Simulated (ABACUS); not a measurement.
**BaO under changes of volume**

One of the cells (20.797 Å³/atom); the others are scaled copies at fixed shape and fractional positions:

```
Ba O
1.0
     0.00000    2.75000    2.75000
     2.75000    0.00000    2.75000
     2.75000    2.75000    0.00000
Ba O
1 1
Direct
  0.00000 0.00000 0.00000
  0.50000 0.50000 0.50000
```

| Property | Result |
| --- | --- |
| Program | ABACUS 3.10.1 |
| Functional | PBEsol |
| Potentials or basis | PseudoDojo NC SR 0.4.1 PBEsol standard |
| Cutoff | 1143 eV |
| Density cutoff | 4572 eV |
| Basis | plane waves |
| k mesh | 8 × 8 × 8 |
| Occupations | fermi-dirac, width 0.05 eV |
| Spin | no spin polarisation |

```csv
volume (Å³/atom),energy over the lowest point (meV/atom),pressure (GPa),gap on the mesh (eV)
19.549,23.44,6.0,1.57
19.965,10.68,3.9,1.67
20.381,3.05,2.0,1.75
20.797,0.00,0.3,1.83
21.213,1.05,-1.2,1.90
21.629,?,?,?
22.045,13.72,-3.7,2.03
```

Q: What does the run at 21.629 Å³/atom give?

A: Energy over the lowest point 5.75 meV/atom; pressure -2.5 GPa; gap on the mesh 1.97 eV.

Worked out: A Birch-Murnaghan fit of order 3 (a polynomial in V^(-2/3)) to the other rows has its minimum at 20.89 Å³/atom with B0 = V·E''(V) = 77 GPa and B' = 4.7. It gives 5.75 meV/atom at 21.629 Å³/atom, against the run's 5.75, and -dE/dV = -2.5 GPa, against -2.5. A parabola through the other rows of the gap, of slope 3.29 eV per unit of ln V (its deformation potential) there, gives 1.97 eV, against the run's 1.97.

Energies are extrapolated to zero smearing.

Caveats: this release of the barium file is off; spin-orbit coupling is left out, which moves the levels of the heavy elements.

A mesh can miss the band edges.

Cost: 7 timed runs behind this (PBEsol equation of state; inputs of 2 atoms) took 3 to 3.6 s of wall time each (median 3.2 s), on 4 MPI ranks of AMD EPYC 9R45 (Zen 5). Launch command: `OMP_NUM_THREADS=1 mpirun -np 4 abacus > log`. The hosts were shared with other jobs, which can slow a run.
